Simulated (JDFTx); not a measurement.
BiO:

```
CELL_PARAMETERS angstrom
1.99990 1.15464 3.12233
-1.99990 1.15464 3.12233
0.00000 -2.30928 3.12233
ATOMIC_POSITIONS crystal
Bi 0.00727 0.00727 0.00727
O 0.26773 0.26773 0.26773
```

The cell comes from a database or a generator and needn't be the stable form of this composition.

Base run:

```yaml
Program: JDFTx 1.7.0 (patched build)
Functional: PBE
Potentials_or_basis: PseudoDojo-SR-PBE-0.4.1-standard with smoothed tails
Cutoff: 1143 eV
Density_cutoff: 9143 eV
k_mesh: 6 × 6 × 6
Occupations: fermi-dirac, width 0.05 eV
Spin: no spin polarisation
```

Its results: band gap on the k mesh none (metal or under the smearing width); pressure 0.8 GPa; largest force 0.048 eV/Å.

**Question.** The run is repeated on the same cell with these changes: potentials or basis from PseudoDojo-SR-PBE-0.4.1-standard with smoothed tails to PseudoDojo-FR-PBE-0.4-standard with smoothed tails; spin from no spin polarisation to spin-orbit coupling, no magnetisation. What comes out?

**Answer.** Band gap on the k mesh none (metal or under the smearing width); pressure 3.1 GPa; largest force 0.011 eV/Å.

Caveats: spin-orbit coupling is left out, which moves the levels of the heavy elements (some runs); an odd number of electrons without spin polarisation forces a metal (some runs); a magnetic or distorted state may lie lower (some runs).

Not every run made on this cell is shown here.

Wall-clock times with 2 atoms in the input: PBE single point, 2.4 min; PBE single point with spin-orbit coupling, 6.2 min. They ran on one thread of AMD EPYC 7R43 (Zen 3). Launch command: `jdftx -c 1 -i BiO.in -o BiO.out`. Each time covers all that its run computed. The hosts were shared, so the times are rough.
